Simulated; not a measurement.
Method: DFT PBE, scalar-relativistic, plane waves, PAW, and for the lanthanide a 4f-in-core norm-conserving potential. All cells share a 690 eV cutoff and Γ-centred k meshes spaced about 0.3 Å⁻¹ or finer (0.25 for metals, 2π included). No spin polarisation in the final relaxations.

All energies are static (0 K, no zero-point motion). All come from trial cells, and lower structures may exist.

**Question.** These unrelaxed guesses for TmMg are each relaxed within their symmetry. Order them by the energy at which they end, lowest first.
A.

```
Tm Mg
1.0
     3.48648    0.00000    0.00000
     0.00000    3.48648    0.00000
     0.00000    0.00000    3.48648
Tm Mg
1 1
Direct
  0.50000 0.50000 0.50000
  0.00000 0.00000 0.00000
```

B.

```
Tm Mg
1.0
     3.76865    0.00000    0.00000
    -1.88432    3.26375    0.00000
     0.00000    0.00000    7.22767
Tm Mg
2 2
Direct
  0.33333 0.66667 0.75000
  0.66667 0.33333 0.25000
  0.00000 0.00000 0.00000
  0.00000 0.00000 0.50000
```

C.

```
Tm Mg
1.0
     0.00000    3.48138    3.48138
     3.48138    0.00000    3.48138
     3.48138    3.48138    0.00000
Tm Mg
2 2
Direct
  0.75000 0.75000 0.75000
  0.50000 0.50000 0.50000
  0.00000 0.00000 0.00000
  0.25000 0.25000 0.25000
```

**Answer.** A (ends in Pm-3m, caesium chloride type, 0 meV/atom), B (ends in P6_3/mmc, 85 meV/atom), C (ends in Fd-3m, NaTl (B32) type, 131 meV/atom).

With atoms moved at random, Pm-3m came back. Without a clear test, and held by symmetry: P6_3/mmc and Fd-3m. The Pm-3m cell has the structure into which a cell as deposited in COD relaxes. Some types were kept out of the candidates beforehand, so the set may lack a known form.

The lanthanide is trivalent by construction, without f bands, f moments or other valences.

Cost: 8 of the runs behind this (PBE cell relaxation; inputs of 2 to 4 atoms) took 8.1 to 63 s of wall time each (median 20 s), on one thread of Arm Neoverse V2. Launch command: `dft run input.yaml --threads 1 --pin off --max-ram 2816MiB --backend cpu --events-out ev --progress --plain --runs-dir out`. The hosts were shared with other jobs. The program was a development build.
